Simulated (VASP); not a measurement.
EuSe: equation of state with PBE

Crystal: EuSe.

```
Eu Se
1.0
     3.77602    0.00000    0.00000
     0.00000    3.77602    0.00000
     0.00000    0.00000    3.77602
Eu Se
1 1
Direct
  0.00000 0.00000 0.00000
  0.50000 0.50000 0.50000
```

The cell comes from a database or a generator and needn't be the stable form of this composition.

| Quantity | Value |
| --- | --- |
| Program | VASP 6.6.1 |
| Task | equation of state |
| Functional | PBE |
| Potentials or basis | VASP PAW PBE potentials, release 64 (Eu, Se) |
| Cutoff | 520 eV |
| k mesh | 7 × 7 × 7 |
| Occupations | fermi-dirac, width 0.05 eV |
| Spin | collinear spin, ferromagnetic start |
| Starting moments | [7.0, 0.0] μB |
| Further INCAR settings | ALGO = Normal; EDIFF = 1e-07; NBANDS = 22 |

```
Equilibrium volume                      : 25.88 Å³/atom
Bulk modulus                            : 48 GPa
Pressure derivative of the bulk modulus : 4.4
```

Energy against volume, from the lowest point:
| volume (Å³/atom) | energy (meV/atom) |
| --- | --- |
| 25.305 | 1.98 |
| 25.843 | 0.00 |
| 26.382 | 1.45 |
| 26.920 | 5.91 |
| 27.458 | 13.09 |
| 27.997 | 22.68 |
| 28.535 | 34.46 |

All runs of the series together: 4.1 min on 1 thread of Intel(R) Xeon(R) 6975P-C (Granite Rapids), with other jobs on the host.

Caveat: without U or exact exchange the f levels are misplaced, which can shift volumes. The state reached can hang on the start; a lower one may exist.
